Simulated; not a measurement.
A crystal relaxed with r2SCAN in a plane-wave code has space group Pna2_1 (No. 33) and a = 5.272 Å, b = 6.453 Å, c = 4.985 Å.

```csv
atom,site,x,y,z
Xx,4a,0.5846,0.8772,0.9879
Si,4a,0.0701,0.1255,0.0002
N,4a,0.6094,0.8443,0.4107
N,4a,0.5484,0.4047,0.3472
```

With r2SCAN the valence top lies at T and the conduction bottom at Γ, 4.76 eV higher; the smallest vertical gap, at Γ, is 5.18 eV. With PBE the valence top lies at T and the conduction bottom at Γ, 4.16 eV higher; the smallest vertical gap, at Γ, is 4.58 eV. Meshes: r2SCAN 6×4×6, PBE 6×4×6. r2SCAN's ε∞ is 4.1, 4.0 and 4.1 along x, y and z.

Question: Which element is Xx?
A. Sr
B. Ba
C. Mg
D. Be

Answer: C. Xx is Mg: a 16-atom cell of MgSiN₂ (Pna2_1) from a materials database. Around Mg lie 4 N at 2.07–2.12 Å; around Si lie 4 N at 1.73–1.76 Å; around N lie 2 Si at 1.76 Å and 2 Mg at 2.10–2.12 Å; around N lie 2 Si at 1.73–1.74 Å and 2 Mg at 2.07 Å.

(Simulation; spin polarisation is off.)

For a response run the program warns that the ground state's bands aren't all converged, so ε∞ carries an extra error.

Time and hardware: 5 timed runs behind this (inputs of 16 atoms) took 9.6 s to 2.2 min of wall time each (median 22 s), on one NVIDIA H100 GPU, with 2 threads of AMD EPYC 7R13 (Zen 3). The hosts were shared, so the times are rough. The program was a development build.
